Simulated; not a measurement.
Crystal: MnRh.

```
Rh Mn
1.0
     3.04400    0.00000    0.00000
     0.00000    3.04400    0.00000
     0.00000    0.00000    3.04400
Rh Mn
1 1
Direct
  0.50000 0.50000 0.50000
  0.00000 0.00000 0.00000
```

```yaml
Program: an electronic-structure code
Task: relaxation of cell and atoms
Functional: revPBE
Dispersion: D3(BJ)
Potentials_or_basis: built-in PAW
Cutoff: "420 eV (not typed: the program's choice for these potentials)"
k_mesh: 9 × 9 × 9
Occupations: fermi-dirac, width 0.05 eV
Spin: collinear spin, ferromagnetic start
Starting_moments: "[0.6, 4.0] μB"
```

At the start: volume 14.10 Å³/atom.

Question: How do energy, volume and symmetry change on relaxing?

Answer: It ends after 5 steps and the volume is 13.44 Å³/atom (-4.7 %); space group Pm-3m (No. 221, to 0.05 Å); moment 4.05 μB per cell.

Step by step:
| step | energy change (eV) | largest force (eV/Å) | volume (Å³) |
| --- | --- | --- | --- |
| 1 | 0.0000 | 0.0000 | 28.21 |
| 2 | -0.0340 | 0.0000 | 26.45 |
| 3 | -0.0379 | 0.0000 | 26.92 |
| 4 | -0.0380 | 0.0000 | 26.88 |
| 5 | -0.0369 | 0.0000 | 26.88 |

Final structure:
```
Rh Mn
1.0
     2.99544    0.00000    0.00000
     0.00000    2.99544    0.00000
     0.00000    0.00000    2.99544
Rh Mn
1 1
Direct
  0.50000 0.50000 0.50000
  0.00000 0.00000 0.00000
```

Caveat: the plane-wave basis is chosen anew once the cell has moved, so the energies of steps on either side of that aren't comparable; pairwise dispersion overbinds metals, which lowers pressure and volume; the PAW data sets come from PBE, with cores solved anew for the run's functional, which leaves a small shift of forces and pressure.

The revPBE+D3(BJ) cell relaxation behind this (2 atoms in its input) needed 59 s (wall time) on 2 threads of Intel Xeon at 2.5 GHz (Skylake/Cascade Lake), with a peak memory of 0.37 GiB. The command was `dft run input.yaml --threads 2 --pin off --max-ram 5632MiB --backend cpu --events-out ev --progress --plain --runs-dir out`. The host was shared, and the program was a development build.
